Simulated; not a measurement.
**Al2Te5: convergence and cost**

The task here is to estimate one member of a computed series from the others.

Method: DFT PBE, scalar-relativistic, plane waves, PAW.

## The system as given

It takes space group C2/m (No. 12, monoclinic). The conventional cell has a = 14.088 Å, b = 4.189 Å, c = 10.251 Å, α = 90.00°, β = 127.41°, γ = 90.00°. Al (site symmetry m) has 4 Te at 2.57 to 2.69 Å as nearest neighbours. Te (site symmetry m) is surrounded by 1 Al at 2.57 Å. Te (site symmetry 2/m) has 4 Te at 3.03 Å as nearest neighbours. Te (site symmetry m) is surrounded by 3 Al at 2.67 to 2.69 Å.

Coordinates:

```cif
data_structure
_symmetry_space_group_name_H-M 'C2/m'
_symmetry_Int_Tables_number 12
_cell_length_a 14.0883
_cell_length_b 4.1891
_cell_length_c 10.2513
_cell_angle_alpha 90.000
_cell_angle_beta 127.411
_cell_angle_gamma 90.000
_cell_volume 480.55
loop_
_atom_site_label
_atom_site_type_symbol
_atom_site_symmetry_multiplicity
_atom_site_Wyckoff_symbol
_atom_site_fract_x
_atom_site_fract_y
_atom_site_fract_z
_atom_site_occupancy
Al1 Al 4 i 0.87050 0.50000 0.59811 1
Te1 Te 4 i 0.08146 0.50000 0.87375 1
Te2 Te 2 a 0.00000 0.00000 0.00000 1
Te3 Te 4 i 0.18148 0.00000 0.59993 1
```

The structure comes from the Materials Project (structure only); it is used as listed.

## The base run, which the others are set against

The input, input.yaml:

```yaml
crystal:
  lattice:
    - [7.0441548932, -2.0945444797, 0.0]
    - [7.0441548932, 2.0945444797, 0.0]
    - [-6.227909045, 0.0, 8.1425888418]
  atoms:
    - { symbol: Al, position: [0.37049554, 0.37049554, 0.59810599] }
    - { symbol: Al, position: [0.62950446, 0.62950446, 0.40189401] }
    - { symbol: Te, position: [0.58145532, 0.58145532, 0.87374735] }
    - { symbol: Te, position: [0.41854468, 0.41854468, 0.12625265] }
    - { symbol: Te, position: [0.0, 0.0, 0.0] }
    - { symbol: Te, position: [0.18147808, 0.18147808, 0.59993166] }
    - { symbol: Te, position: [0.81852192, 0.81852192, 0.40006834] }
basis:
  ecutwfc: 420
kpoints:
  mp_grid: { grid: [8, 8, 4] }
hamiltonian:
  xc: pbe
scf:
  occupations: { method: gaussian, width: 0.02 }
output:
  forces: true
  stress: true
  eigenvalues: true
  populations: true
```

It was run beforehand and gave: -5139.5842 eV/atom at zero smearing, pressure 0.78 GPa, largest force 0.175 eV/Å, gap on the mesh 0.99 eV, in 7 SCF cycles and 62 s.

The first run:

The input, input.yaml:

```yaml
crystal:
  lattice:
    - [7.0441548932, -2.0945444797, 0.0]
    - [7.0441548932, 2.0945444797, 0.0]
    - [-6.227909045, 0.0, 8.1425888418]
  atoms:
    - { symbol: Al, position: [0.37049554, 0.37049554, 0.59810599] }
    - { symbol: Al, position: [0.62950446, 0.62950446, 0.40189401] }
    - { symbol: Te, position: [0.58145532, 0.58145532, 0.87374735] }
    - { symbol: Te, position: [0.41854468, 0.41854468, 0.12625265] }
    - { symbol: Te, position: [0.0, 0.0, 0.0] }
    - { symbol: Te, position: [0.18147808, 0.18147808, 0.59993166] }
    - { symbol: Te, position: [0.81852192, 0.81852192, 0.40006834] }
basis:
  ecutwfc: 420
kpoints:
  mp_grid: { grid: [1, 1, 1] }
hamiltonian:
  xc: pbe
scf:
  occupations: { method: gaussian, width: 0.02 }
output:
  forces: true
  stress: true
  eigenvalues: true
```

Among the steps run: K-point mesh: 1×1×1; K-point mesh: 2×2×1; K-point mesh set to 4×4×2; K-point mesh set to 6×6×4; K-point mesh set to 10×10×4; K-point mesh: 10×10×6; K-point mesh: 12×12×6.

One of the session's tables, all rows but one given; the rest of the session is left out.

It belongs to the step «The sweep of the k-point mesh side by side». 

```
   mesh  ΔE (meV/atom)  pressure (GPa)  largest change of a force component (eV/Å)  gap on the mesh (eV)
  1×1×1           1067            7.19                                       0.646                 2.208
  2×2×1           88.3            1.33                                       0.445                 1.268
  4×4×2           3.93            0.78                                       0.016                 0.999
  6×6×4              ?               ?                                           ?                     ?
  8×8×4           0.10            0.78                                       0.001                 0.990
10×10×4           0.01            0.78                                       0.000                 0.990
10×10×6           0.01            0.78                                       0.000                 0.990
12×12×6           0.00            0.78                                       0.000                 0.990
```

**Question.** Estimate the row for 6×6×4.

**Answer.** ΔE (meV/atom): 1.36; pressure (GPa): 0.80; largest change of a force component (eV/Å): 0.007; gap on the mesh (eV): 0.992. In the column «ΔE (meV/atom)» it lies between 8×8×4 (0.10) and 4×4×2 (3.93).

Timing: 8 of the runs behind this (PBE single point; inputs of 7 atoms) needed 1.7 s to 2.7 min of wall time each (median 46 s), on 2 threads (processor not recorded). The program was a development build.
